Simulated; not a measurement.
**TiRh: straining the crystal, a shear that moves c along a**

An exercise on one series of results from a longer session: the logs are not shown, and one member is left open.

Program: an electronic-structure code. Level of theory: DFT PBE, scalar-relativistic, plane waves, PAW. These are calculated values, not measurements.

2 further runs of the same task are left out: 2 set aside as unsound or not needed.

## The structure to begin with

The structure is tetragonal, space group P4/mmm (No. 123). The conventional cell has a = 2.966 Å, b = 2.966 Å, c = 3.407 Å, α = 90.00°, β = 90.00°, γ = 90.00°. Ti (site symmetry 4/mmm) has 8 Rh at 2.70 Å and 4 Ti at 2.97 Å as nearest neighbours. Rh (site symmetry 4/mmm) has 8 Ti at 2.70 Å and 4 Rh at 2.97 Å as nearest neighbours.

Coordinates:

```
Ti Rh
1.0
     2.96601    0.00000    0.00000
     0.00000    2.96601    0.00000
     0.00000    0.00000    3.40660
Ti Rh
1 1
Cartesian
  1.4830 1.4830 1.7033
  0.0000 0.0000 0.0000
```

This cell was relaxed beforehand with the same method: volume 14.98 Å³/atom, gap on the mesh none (metal).

The unstrained cell comes from an earlier run at this level (2 atoms, E(σ→0) -8904.0328 eV, gap none (metal)).

The first run:

Contents of input.yaml:

```yaml
crystal:
  lattice:
    - [2.9660091387, 0.0, 0.0]
    - [0.0, 2.9660091387, 0.0]
    - [0.0340659664, 0.0, 3.4065966382]
  atoms:
    - { symbol: Ti, position: [0.5, 0.5, 0.5] }
    - { symbol: Rh, position: [0.0, 0.0, 0.0] }
basis:
  ecutwfc: 420
kpoints:
  mp_grid: { grid: [14, 14, 12] }
hamiltonian:
  xc: pbe
scf:
  occupations: { method: gaussian, width: 0.1 }
output:
  forces: true
  stress: true
  eigenvalues: true
```

On the command line:

```bash
> dft run input.yaml --threads 1 --pin off --max-ram 1331MiB --backend cpu --events-out ev --progress --plain --runs-dir out
```

Among the steps run: Strain +1.0 %; Strain +2.0 %; Strain +3.0 %; The cell strained by +4.0 %; Strain +6.0 %.

One table of the session follows, with a row left open; its other results are not shown here.

Lengths are those of the vectors of the cell that was run; stresses in GPa:

| strain (%) | ΔE (meV/atom) |
| --- | --- |
| +0.0 | 0.0 |
| +1.0 | 0.2 |
| +2.0 | 0.9 |
| +3.0 | ? |
| +4.0 | 3.4 |
| +6.0 | 7.7 |

**Question.** Estimate the row for strain (%) = +3.0.

Worked estimate for «ΔE (meV/atom)». A straight line through the neighbours (2.0, 0.9) and (4.0, 3.4) gives 0.9 + (3.4 − 0.9) × (3.0 − 2.0) / (4.0 − 2.0) = 2.1; a parabola fitted to 4 rows on both sides gives 1.9.

As computed: ΔE (meV/atom): 1.9. In «ΔE (meV/atom)» the line misses by +0.2 and the parabola by 0.0.

ΔE is over the unstrained cell. Stress in GPa, positive in compression, on the Cartesian axes of the input. 

Wall times with 2 atoms in the input: PBE single point (6 runs), 5.9 to 15 s each on one thread (processor not recorded); PBE cell relaxation, 34 s on one thread of Arm Neoverse V2. The times give a sense of scale, and aren't a controlled comparison. Some hosts were shared, and the program was a development build.
